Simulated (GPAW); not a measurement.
Crystal: Ag.

```xyz
1
Lattice="-1.6557 1.6557 1.6557 1.6557 -1.6557 1.6557 1.6557 1.6557 -1.6557" Properties=species:S:1:pos:R:3 pbc="T T T"
Ag    0.0000    0.0000    0.0000
```

This isn't the form of Ag at room conditions, which is fcc.

```yaml
Program: GPAW 26.7.0
Task: relaxation of cell and atoms
Functional: PBEsol
Dispersion: D3(BJ)
Potentials_or_basis: PAW data sets generated in the run's folder for this functional
Cutoff: 600 eV
Basis: pw
k_mesh: 11 × 11 × 11
Occupations: fermi-dirac, width 0.05 eV
Spin: no spin polarisation
```

At the start: pressure -11.9 GPa; volume 18.15 Å³/atom.

Q: How do energy, volume and symmetry change on relaxing?

A: Over 5 steps the energy falls by 89.2 meV/atom and the volume is 16.05 Å³/atom (-11.6 %); space group Im-3m (No. 229, to 0.05 Å).

The path:
```tsv
step	energy change (eV)	largest force (eV/Å)	pressure (GPa)	volume (Å³)
1	0.0000	0.0000	-11.92	18.15
2	-0.0626	0.0000	-7.41	17.13
3	-0.0872	0.0000	2.37	15.78
4	-0.0891	0.0000	-0.27	16.08
5	-0.0892	0.0000	-0.01	16.05
```

Final structure:
```
Ag
1.0
    -1.58898    1.58898    1.58898
     1.58898   -1.58898    1.58898
     1.58898    1.58898   -1.58898
Ag
1
Direct
  0.00000 0.00000 0.00000
```

Caveat: the real-space grid changes only in steps as the cell moves; pairwise dispersion overbinds metals, which lowers pressure and volume.

Time and hardware: the PBEsol+D3(BJ) cell relaxation behind this took 77 s (wall time) on one thread of Arm Neoverse N1. The host was shared with other jobs.
